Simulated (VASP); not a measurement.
**PbO2: single point with LDA**

The system is PbO2.

```
CELL_PARAMETERS angstrom
0.00000 2.50831 2.50831
2.50831 0.00000 2.50831
2.50831 2.50831 0.00000
ATOMIC_POSITIONS crystal
Pb 0.00000 0.00000 0.00000
O 0.75000 0.75000 0.75000
O 0.25000 0.25000 0.25000
```

The cell comes from a database or a generator and needn't be the stable form of this composition.

* Program: VASP 6.6.1
* Task: single point
* Functional: LDA
* Potentials or basis: VASP PAW LDA potentials, release 64 (Pb_d, O)
* Cutoff: 520 eV
* k mesh: 9 × 9 × 9
* Occupations: tetrahedron
* Spin: non-collinear spin, typed start, spin-orbit coupling
* Starting moments: [[0.084, -0.413, -0.208], [0.0, 0.0, 0.0], [0.0, 0.0, 0.0]] μB

| Property | Result |
| --- | --- |
| Pressure | 37.6 GPa |
| Net moment | 0.00 μB per cell |
| Valence electrons inside the program's atomic spheres | Pb 12.01; O 5.06 |

Moments on the atoms (μB; x, y, z):
```
Pb  0.00 0.00 0.00
O   0.00 0.00 0.00
O   0.00 0.00 0.00
```

Run time: 16 min on 1 thread of Intel(R) Xeon(R) Platinum 8488C (Sapphire Rapids), with other jobs on the host, peak memory 0.66 GiB.

Caveat: the pressure on the cell as given is tens of GPa.
